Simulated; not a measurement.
# Cs2LiYCl6: core levels

Where do the core levels of Cs2LiYCl6 lie? The cell is a structure deposited in the COD. Planned: a relaxation, then the dielectric response, then core holes.

Computed with an electronic-structure code (DFT, PBE, plane-wave PAW, default files, scalar-relativistic, unless a step's input says otherwise).

1 further run of the same task is left out (it didn't finish).

### 1 The starting structure

Symmetry: Fm-3m, No. 225, cubic system. The conventional cell has a = 10.486 Å, b = 10.486 Å, c = 10.486 Å, α = 90.00°, β = 90.00°, γ = 90.00°. Cs (site symmetry -43m) is surrounded by 12 Cl at 3.71 Å. Li (site symmetry m-3m) is surrounded by 6 Cl at 2.62 Å. Around Y (site symmetry m-3m) lie 6 Cl at 2.63 Å. Cl (site symmetry 4mm) is surrounded by 1 Li at 2.62 Å and 1 Y at 2.63 Å and 4 Cs at 3.71 Å.

Structure file:

```cif
data_structure
_symmetry_space_group_name_H-M 'Fm-3m'
_symmetry_Int_Tables_number 225
_cell_length_a 10.4857
_cell_length_b 10.4857
_cell_length_c 10.4857
_cell_angle_alpha 90.000
_cell_angle_beta 90.000
_cell_angle_gamma 90.000
_cell_volume 1152.90
loop_
_atom_site_label
_atom_site_type_symbol
_atom_site_symmetry_multiplicity
_atom_site_Wyckoff_symbol
_atom_site_fract_x
_atom_site_fract_y
_atom_site_fract_z
_atom_site_occupancy
Cs1 Cs 8 c 0.25000 0.75000 0.75000 1
Li1 Li 4 b 0.50000 0.00000 0.00000 1
Y1 Y 4 a 0.00000 0.00000 0.00000 1
Cl1 Cl 24 e 0.25046 0.00000 0.00000 1
```

### 2 Relaxing the atoms in the given cell

Input file input.yaml:

```yaml
crystal:
  lattice:
    - [0.0, 5.24285, 5.24285]
    - [5.24285, 0.0, 5.24285]
    - [5.24285, 5.24285, 0.0]
  atoms:
    - { symbol: Cs, position: [0.25, 0.25, 0.25] }
    - { symbol: Cs, position: [0.75, 0.75, 0.75] }
    - { symbol: Li, position: [0.5, 0.5, 0.5] }
    - { symbol: "Y", position: [0.0, 0.0, 0.0] }
    - { symbol: Cl, position: [0.74954, 0.25046, 0.25046] }
    - { symbol: Cl, position: [0.25046, 0.74954, 0.25046] }
    - { symbol: Cl, position: [0.25046, 0.74954, 0.74954] }
    - { symbol: Cl, position: [0.74954, 0.25046, 0.74954] }
    - { symbol: Cl, position: [0.25046, 0.25046, 0.74954] }
    - { symbol: Cl, position: [0.74954, 0.74954, 0.25046] }
kpoints:
  mp_grid: { grid: [5, 5, 5] }
scf:
  occupations: { method: fermi_dirac, width: 0.02 }
hamiltonian:
  xc: pbe
  pseudopotentials: { kind: paw }
output:
  forces: true
  stress: true
  populations: true
  efg:
    quadrupole_moments_barn: { Cs: -0.00343, Li: -0.0401, Cl: -0.08112 }
    contact_densities: true
relax:
  f_tol: 0.02
  max_steps: 60
```

Launch:

```bash
$ dft run input.yaml --threads 1 --pin off --max-ram 2560MiB --backend cpu --events-out ev --progress --plain --runs-dir out
```

Output:

```text
Warning: output.stress: scf.convergence.dr2_threshold = 1e-7 eV (the SCF's general default) is looser than the 1e-9 eV advised for a printed stress (1e-10 eV for each atom of the cell: 10). What an SCF threshold leaves in a stress goes as its square root, and in the free energy as the threshold itself, and one threshold admits the most on a small cell: of the crystals measured, under no hybrid functional and no lock of the moments, on runs that ended without the residual-converged pass, on stresses that held no estimate of that error, the worst erred by over 100 MPa in a component at 1e-7 eV an atom and by under 5 at 1e-10. Every solve of this run answers to scf.convergence.dr2_threshold, and the tensor of one is reported: a single SCF on the reported geometry and on this run's grids (its basis.xc_grid and basis.ecutrho_ratio typed), with scf.convergence.dr2_threshold at 1e-9 eV or tighter, prints it and tightens no other solve. Else set scf.convergence.dr2_threshold to 1e-9 eV or tighter. The threshold is an SCF's pass mark: one that does not reach it within its budget of iterations ends unconverged, or closes short of it on a stop that the run arms, and scf.convergence.dr2_threshold's page says what that costs each kind of run
Warning: RAYON_NUM_THREADS=1 ignored (pool sized by the plan → 1); use --threads N
Y, Cs: output.efg is read without spin–orbit coupling, which moves field gradients at and beside such atoms by some per cent and up to a factor of two; PAW files take it under magnetization.noncollinear and magnetization.spin_orbit
Engine: dft, aarch64-unknown-linux-gnu
Pseudopotentials: kind: paw
Pseudopotential: Cs, paw, valence charge 9, recommended cutoff 420 eV (normal), Cs.paw
Pseudopotential: Li, paw, valence charge 3, recommended cutoff 420 eV (normal), Li.paw
Pseudopotential: Y, paw, valence charge 11, recommended cutoff 420 eV (normal), Y.paw
Pseudopotential: Cl, paw, valence charge 7, recommended cutoff 420 eV (normal), Cl.paw
Functional definition: PBE
  parameter kappa = 0.804
  parameter beta = 0.06672455060314922
  exchange = pbe_x(kappa = kappa, mu = beta*pi^2/3)
  correlation = pbe_c(beta = beta)
Crystal: 10 atoms, lattice volume = 288.225 Å³
Basis set: ecut = 420 eV, 5673 PW (Γ), exchange–correlation on 100×100×100 points (8 copies of the dense FFT grid, shifted against one another)
Bands: 47, of which v1, the nominal top of the filled ones, is band 37 counted from 1 (36 counted from 0)
Symmetry: 48 space group operations
Space group: Fm-3m (ITA 225), of the structure as read, at distance tolerance 6.6e-5 Å
k-points: 10 of 125
Non-local potential: Cs, projectors of the file, l = 0: 3, l = 1: 2, l = 2: 2, l = 3: 2
Non-local potential: Li, projectors of the file, l = 0: 3, l = 1: 2, l = 2: 1
Non-local potential: Y, projectors of the file, l = 0: 3, l = 1: 2, l = 2: 2, l = 3: 1
Non-local potential: Cl, projectors of the file, l = 0: 2, l = 1: 2, l = 2: 2
PAW form: soft (Blöchl's): semilocal exchange-correlation on the pseudo side does not see the compensation charge
PAW one-centre angular grid: Cs, 194 points (default); XC on 64 Gauss nodes
PAW one-centre angular grid: Li, 110 points (default); XC on 64 Gauss nodes
PAW one-centre angular grid: Y, 590 points (default); XC on 64 Gauss nodes
PAW one-centre angular grid: Cl, 110 points (default); XC on 64 Gauss nodes
Initial density: superposition of atomic densities (neutral atoms: chi_scale 0, normalization atom), corrected by the library's trained network
Initial wavefunctions: pseudopotential atomic-orbital guess
Functional: x = pbe(κ = 0.804, μ = 0.2195149727645171), c = pbe(β = 0.06672455060314922)
SCF iter   1: F=—  HF=-21893.351617 eV  |F-HF|=—  |Δ(HF+E_count)|=         —  Δρ=2.03e-4  dr2=4.93e-5  ethr=1.77e-3  ⟨swp⟩=9.5  Hψ=2420  notcnv=0
preconditioner: auto → Resta (q_TF=auto, 2.175 Å⁻¹)  ε∞=3.3  [insulator: Δε(μ)=4.954 eV  Ē_g=11.073 eV  σ=0.020 eV  W_gap=1.00  n_scr=58 (ndim 8)  ℏωp=16.9 eV  f_vac=0.020  D(μ)=0.00/eV (n_scr^D=0)  ε∞_Penn≈3.3]
SCF iter   2: F=—  HF=-21893.351525 eV  |F-HF|=—  |Δ(HF+E_count)|=   9.22e-5  Δρ=1.20e-4  dr2=2.78e-5  ethr=6.66e-8  ⟨swp⟩=3.0  Hψ=1269  notcnv=0  defer=30
iter 3 did not close the SCF: its close was put off for the readings that it lacked (scf_convergence_deferred on its scf_iter line)
SCF iter   3: F=-21893.351557 eV  HF=-21893.351556 eV  |F-HF|=9.85e-7  |Δ(HF+E_count)|=   3.15e-5  Δρ=4.27e-5  dr2=7.95e-6  ethr=3.76e-8  ⟨swp⟩=2.0  Hψ=778  notcnv=0  defer=30
iter 4 did not close the SCF: its close was put off for the readings that it lacked (scf_convergence_deferred on its scf_iter line)
SCF iter   4: F=-21893.351562 eV  HF=-21893.351561 eV  |F-HF|=1.37e-7  |Δ(HF+E_count)|=   5.06e-6  Δρ=1.69e-5  dr2=1.02e-6  ethr=1.07e-8  ⟨swp⟩=2.4  Hψ=684  notcnv=0  defer=30
iter 5 did not close the SCF: its close was put off for the readings that it lacked (scf_convergence_deferred on its scf_iter line)
SCF iter   5: F=-21893.351562 eV  HF=-21893.351562 eV  |F-HF|=2.18e-8  |Δ(HF+E_count)|=   6.72e-7  Δρ=3.32e-6  dr2=2.37e-8  ethr=1.38e-9  ⟨swp⟩=2.4  Hψ=694  notcnv=0  defer=30
SCF iter   6: F=-21893.351562 eV  HF=-21893.351562 eV  |F-HF|=5.89e-10  |Δ(HF+E_count)|=   3.20e-8  Δρ=3.26e-7  dr2=2.42e-10  ethr=3.20e-11  ⟨swp⟩=1.0  Hψ=1248  notcnv=0
SCF 1 converged in 6 iterations: F = -21893.351562 eV  dr2 = 2.42e-10
relax step   1: F+E_penalty+E_count = -21893.35156213 eV  Δ(F+E_penalty+E_count) = +0.000e0 eV  max|allowed force component| = 7.911e-2 eV/Å  Δτ_max = 0.0000 Å  (6 SCF iters, dr2 threshold 1.00e-5 eV, accepted)
Initial density: handed on by an earlier stage of this run
Initial wavefunctions: those handed on with the density
iter 1 solved again at ethr=2.00e-6 eV; its pass at ethr=3.10e-3 eV (dr2=1.48e-3 eV) is discarded
SCF iter   1: F=—  HF=-21893.352269 eV  |F-HF|=—  |Δ(HF+E_count)|=         —  Δρ=4.99e-4  dr2=1.45e-3  ethr=2.00e-6  ⟨swp⟩=2.4  Hψ=1433  notcnv=0  defer=42
preconditioner: auto → Resta (q_TF=auto, 2.175 Å⁻¹)  ε∞=3.4  [insulator: Δε(μ)=4.923 eV  Ē_g=11.045 eV  σ=0.020 eV  W_gap=1.00  n_scr=58 (ndim 8)  ℏωp=16.9 eV  f_vac=0.019  D(μ)=0.00/eV (n_scr^D=0)  ε∞_Penn≈3.4]
SCF iter   2: F=—  HF=-21893.351894 eV  |F-HF|=—  |Δ(HF+E_count)|=   3.75e-4  Δρ=2.48e-4  dr2=2.46e-4  ethr=1.96e-6  ⟨swp⟩=2.0  Hψ=490  notcnv=0  defer=42
SCF iter   3: F=—  HF=-21893.351825 eV  |F-HF|=—  |Δ(HF+E_count)|=   6.91e-5  Δρ=5.85e-5  dr2=1.10e-5  ethr=3.33e-7  ⟨swp⟩=2.2  Hψ=691  notcnv=0  defer=42
SCF iter   4: F=—  HF=-21893.351666 eV  |F-HF|=—  |Δ(HF+E_count)|=   1.59e-4  Δρ=1.26e-5  dr2=6.51e-7  ethr=1.49e-8  ⟨swp⟩=2.0  Hψ=785  notcnv=0  defer=42
SCF iter   5: F=-21893.351666 eV  HF=-21893.351666 eV  |F-HF|=1.62e-8  |Δ(HF+E_count)|=   7.56e-8  Δρ=2.98e-6  dr2=4.55e-8  ethr=1.35e-10  ⟨swp⟩=4.1  Hψ=1578  notcnv=0
SCF 2 converged in 5 iterations: F = -21893.351666 eV  dr2 = 4.55e-8
relax step   2: F+E_penalty+E_count = -21893.35166588 eV  Δ(F+E_penalty+E_count) = -1.038e-4 eV  max|allowed force component| = 7.602e-2 eV/Å  Δτ_max = 0.0156 Å  (5 SCF iters, accepted)
SCF iter   1: F=—  HF=-21893.353682 eV  |F-HF|=—  |Δ(HF+E_count)|=         —  Δρ=2.52e-4  dr2=3.64e-4  ethr=4.91e-6  ⟨swp⟩=3.9  Hψ=1095  notcnv=0  defer=42
preconditioner: auto → Resta (q_TF=auto, 2.175 Å⁻¹)  ε∞=3.4  [insulator: Δε(μ)=4.909 eV  Ē_g=11.046 eV  σ=0.020 eV  W_gap=1.00  n_scr=58 (ndim 8)  ℏωp=16.9 eV  f_vac=0.019  D(μ)=0.00/eV (n_scr^D=0)  ε∞_Penn≈3.4]
SCF iter   2: F=—  HF=-21893.353588 eV  |F-HF|=—  |Δ(HF+E_count)|=   9.45e-5  Δρ=1.23e-4  dr2=5.83e-5  ethr=4.92e-7  ⟨swp⟩=1.6  Hψ=586  notcnv=0  defer=42
SCF iter   3: F=—  HF=-21893.353426 eV  |F-HF|=—  |Δ(HF+E_count)|=   1.62e-4  Δρ=3.06e-5  dr2=3.26e-6  ethr=7.88e-8  ⟨swp⟩=2.7  Hψ=815  notcnv=0  defer=42
SCF iter   4: F=—  HF=-21893.353425 eV  |F-HF|=—  |Δ(HF+E_count)|=   6.44e-7  Δρ=6.44e-6  dr2=1.59e-7  ethr=4.41e-9  ⟨swp⟩=2.5  Hψ=709  notcnv=0  defer=42
SCF iter   5: F=-21893.353425 eV  HF=-21893.353425 eV  |F-HF|=3.23e-9  |Δ(HF+E_count)|=   7.67e-9  Δρ=1.49e-6  dr2=8.99e-9  ethr=1.35e-10  ⟨swp⟩=4.0  Hψ=1550  notcnv=0
SCF 3 converged in 5 iterations: F = -21893.353425 eV  dr2 = 8.99e-9
relax step   3: F+E_penalty+E_count = -21893.35342512 eV  Δ(F+E_penalty+E_count) = -1.759e-3 eV  max|allowed force component| = 1.018e-3 eV/Å  Δτ_max = 0.0078 Å  (5 SCF iters, accepted)
NSCF: frozen V_eff on 10 k-points
the band table was solved once a step of the walk had ended and its energy, with any forces and stress, was formed, with the checks that follow a solve (2454 applications of the Hamiltonian). They found nothing against the state; the energy, forces and stress were not computed again (output.eigenvalues in the input reference)
SCF converged after 5 iterations
Free energy (F): -21893.353425 eV
Harris-Foulkes:  -21893.353425 eV  (|F-HF|=3.23e-9)
Internal energy: -21893.353425 eV  (E = F + TS)
E sigma→0 (E₀):  -21893.353425 eV
Fermi energy:    4.941337 eV
--- Per-component energies (eV) ---
  E_band       = -445.234718
  E_kinetic    = 1581.338931
  E_local      = -2886.714052  (includes V_loc(G=0)·N_el)
  E_nonlocal   = 247.058305
  E_hartree    = 952.654956
  E_xc         = -1179.894802
  E_vxc        = -1203.615308  (∫ρ·V_xc dr)
  E_paw        = -16935.604295  (= ΣΔE_a)
  E_vpaw       = -88.613094  (= ΣTr[D̂ρ^β])
  E_aug_tail   = 0.000547  (compensation charges beyond the density's cutoff)
  E_ewald      = -3672.193015
  E_smearing   = -0.000000  (= −TS)
  E_closure    = 0.000000  (closes the sum)
  Σ components = -21893.353425   (vs F -21893.353425, Δ=0.00e0)
--- Forces (eV/Å), atoms counted from 1 ---
  atom   1  Cs    -0.00000000     0.00000000     0.00000000
  atom   2  Cs    -0.00000000     0.00000000     0.00000000
  atom   3  Li     0.00000000    -0.00000000     0.00000000
  atom   4  Y     -0.00000000     0.00000000    -0.00000000
  atom   5  Cl     0.00101799    -0.00000000     0.00000000
  atom   6  Cl     0.00000000     0.00101799    -0.00000000
  atom   7  Cl    -0.00101799     0.00000000    -0.00000000
  atom   8  Cl    -0.00000000    -0.00101799    -0.00000000
  atom   9  Cl    -0.00000000    -0.00000000     0.00101799
  atom  10  Cl     0.00000000    -0.00000000    -0.00101799
  max |Σ_I F_I| component: 9.76e-18 eV/Å
--- Stress (GPa, compression-positive) ---
        0.815047      -0.000000      -0.000000
       -0.000000       0.815047       0.000000
        0.000000       0.000000       0.815047
  P = ⅓ Tr σ = 0.8150 GPa (8.150 kbar)
--- PAW observables at the nuclei: V_zz in 10²¹ V/m², potentials from the cell's mean, atoms counted from 1 ---
  atom   1  Cs V_zz =    +0.000000   η = 0.0000   by run symmetry: forbidden   C_q = -0.0000 MHz
            electrostatic potential = -9372.796058 V   contact ρ = 1900600.619870 e/Å³
  atom   2  Cs V_zz =    +0.000000   η = 0.0000   by run symmetry: forbidden   C_q = -0.0000 MHz
            electrostatic potential = -9372.796058 V   contact ρ = 1900600.619870 e/Å³
  atom   3  Li V_zz =    -0.000000   η = 0.0000   by run symmetry: forbidden   C_q = +0.0000 MHz
            electrostatic potential = -166.527233 V   contact ρ = 94.238793 e/Å³
  atom   4  Y  V_zz =    -0.000000   η = 0.0000   by run symmetry: forbidden
            electrostatic potential = -5709.322071 V   contact ρ = 443891.858160 e/Å³
  atom   5  Cl V_zz =    +4.974173   η = 0.0000   by run symmetry: allowed   C_q = -9.7567 MHz
            electrostatic potential = -1774.808559 V   contact ρ = 24093.815623 e/Å³
  atom   6  Cl V_zz =    +4.974173   η = 0.0000   by run symmetry: allowed   C_q = -9.7567 MHz
            electrostatic potential = -1774.808559 V   contact ρ = 24093.815623 e/Å³
  atom   7  Cl V_zz =    +4.974173   η = 0.0000   by run symmetry: allowed   C_q = -9.7567 MHz
            electrostatic potential = -1774.808559 V   contact ρ = 24093.815623 e/Å³
  atom   8  Cl V_zz =    +4.974173   η = 0.0000   by run symmetry: allowed   C_q = -9.7567 MHz
            electrostatic potential = -1774.808559 V   contact ρ = 24093.815623 e/Å³
  atom   9  Cl V_zz =    +4.974173   η = 0.0000   by run symmetry: allowed   C_q = -9.7567 MHz
            electrostatic potential = -1774.808559 V   contact ρ = 24093.815623 e/Å³
  atom  10  Cl V_zz =    +4.974173   η = 0.0000   by run symmetry: allowed   C_q = -9.7567 MHz
            electrostatic potential = -1774.808559 V   contact ρ = 24093.815623 e/Å³
--- Band table (eV; the first three rows and the last of 10) ---
  k-point 0: bands = ["-41.4309", "-38.1656", "-18.2262", "-18.2262", "-18.2262", "-16.3093", "-16.2909", "-10.5614", "-10.1396", "-10.1396", "-10.1129", "-10.1129", "-10.1129", "-3.3402", "-3.3402", "-3.3402", "-3.1916", "-3.1916", "-3.1916", "-0.4528", "0.7366", "0.7366", "0.7366", "0.9967", "0.9967", "1.0259", "1.0259", "1.0259", "1.8702", "1.8702", "1.8702", "2.2543", "2.2543", "2.2543", "2.4691", "2.4691", "2.4691", "7.3936", "7.3936", "7.3936", "8.2376", "8.9193", "8.9193", "9.3781", "9.3781", "9.3781", "10.0906"]
  k-point 1: bands = ["-41.4309", "-38.1656", "-18.2264", "-18.2262", "-18.2262", "-16.3070", "-16.2922", "-10.5308", "-10.1856", "-10.1856", "-10.1592", "-10.0675", "-10.0675", "-3.3115", "-3.3115", "-3.2719", "-3.1900", "-3.1900", "-3.1550", "-0.3288", "0.6095", "0.6100", "0.6100", "0.9611", "1.0608", "1.0608", "1.1679", "1.1679", "1.7568", "1.7568", "1.9215", "1.9633", "2.2282", "2.2282", "2.3615", "2.3615", "2.4062", "7.4698", "7.4981", "7.4981", "8.6254", "9.1966", "9.1966", "9.4848", "9.4848", "9.5685", "10.0861"]
  k-point 2: bands = ["-41.4309", "-38.1656", "-18.2266", "-18.2261", "-18.2261", "-16.3016", "-16.2960", "-10.4542", "-10.2610", "-10.2210", "-10.2210", "-10.0330", "-10.0330", "-3.2496", "-3.2496", "-3.2020", "-3.2020", "-3.1456", "-3.1032", "-0.0705", "0.3896", "0.4967", "0.4967", "0.9417", "1.1625", "1.1625", "1.3477", "1.3477", "1.3893", "1.5605", "1.5605", "2.0593", "2.1546", "2.1546", "2.2048", "2.2048", "2.2498", "7.5729", "7.6447", "7.6447", "9.3929", "9.4637", "9.4637", "9.7897", "9.8392", "9.8392", "10.3038"]
  k-point 9: bands = ["-41.4309", "-38.1656", "-18.2265", "-18.2264", "-18.2262", "-16.2998", "-16.2969", "-10.4194", "-10.3403", "-10.1979", "-10.1222", "-10.1107", "-10.0508", "-3.2051", "-3.1953", "-3.1818", "-3.1431", "-3.1309", "-3.1226", "0.0375", "0.2335", "0.6392", "0.7176", "0.8938", "0.9760", "1.0712", "1.2818", "1.2981", "1.5629", "1.6352", "1.6529", "1.8223", "1.8925", "1.9375", "1.9955", "2.1303", "2.3010", "7.6418", "7.7459", "7.8911", "9.0639", "9.6005", "10.0714", "10.1811", "10.3968", "10.4494", "10.7016"]
--- Relaxed structure (3 steps of the walk, 3 accepted, 0 SCFs on fresh bases) ---
  F+E_penalty+E_count = -21893.35342512 eV   max|allowed force component| = 1.018e-3 eV/Å
  atoms:
    - { symbol: Cs, position: [0.25, 0.25, 0.25] }
    - { symbol: Cs, position: [0.75, 0.75, 0.75] }
    - { symbol: Li, position: [0.5, 0.5, 0.5] }
    - { symbol: Y, position: [2.4815560372368213e-20, -2.4815560372367858e-20, -8.271853457455907e-21] }
    - { symbol: Cl, position: [0.7487989701583994, 0.25120102984160064, 0.25120102984160064] }
    - { symbol: Cl, position: [0.25120102984160064, 0.7487989701583994, 0.25120102984160064] }
    - { symbol: Cl, position: [0.25120102984160064, 0.7487989701583994, 0.7487989701583992] }
    - { symbol: Cl, position: [0.7487989701583994, 0.25120102984160064, 0.7487989701583992] }
    - { symbol: Cl, position: [0.25120102984160064, 0.25120102984160064, 0.7487989701583994] }
    - { symbol: Cl, position: [0.7487989701583994, 0.7487989701583994, 0.25120102984160064] }
--- Löwdin populations: 10 sites ---
  site symbol       q [e]
     0     Cs      8.2053
     1     Cs      8.2053
     2     Li      2.3317
     3      Y     10.0984
     4     Cl      7.4841
     5     Cl      7.4841
     6     Cl      7.4841
     7     Cl      7.4841
     8     Cl      7.4841
     9     Cl      7.4841
  spilling = 0.003438 (of n_electrons = 74.000000)
```

It took 22 s on 1 thread of Arm Neoverse V2, shared host; peak memory 0.64 GiB.

Relaxation path:

| step | energy change (eV) | largest force component (eV/Å) |
| --- | --- | --- |
| 1 | 0.0000 | 0.079 |
| 2 | -0.0001 | 0.076 |
| 3 | -0.0019 | 0.001 |

Atom 7 and its like (Cl) moved farthest, 0.008 Å; the mean move was 0.005 Å.

The run ends with gap on the mesh 4.92 eV, largest force 0.001 eV/Å, pressure 0.8 GPa.

The printed gradients, by site:

| site | atoms | first shell | V_zz (10²¹ V/m²) | η | C_Q (MHz) |
| --- | --- | --- | --- | --- | --- |
| Cs | 1, 2 | 12 Cl at 3.71 Å | 0.00 | – | 0 (¹³³Cs) |
| Li | 3 | 6 Cl at 2.61 Å | 0.00 | – | 0 (⁷Li) |
| Y | 4 | 6 Cl at 2.63 Å | 0.00 | – | – |
| Cl | 5, 6, 7, 8, … | 1 Li at 2.61 Å, 1 Y at 2.63 Å, angle 180° | 4.97 | 0.00 | -9.76 (³⁵Cl) |

V_zz is the principal component of the electric field gradient with the largest magnitude, η = (V_xx − V_yy)/V_zz and C_Q = eQV_zz/h. Nuclear quadrupole moments: year-2017 set (Pyykkö). A dash under C_Q marks elements without a common quadrupolar isotope.

Direction of the V_zz axis (Cartesian unit vector):

| site | atom | x | y | z |
| --- | --- | --- | --- | --- |
| Cl | 5 | 1.00 | 0.00 | 0.00 |

(Part 1 of 2 ends here.)
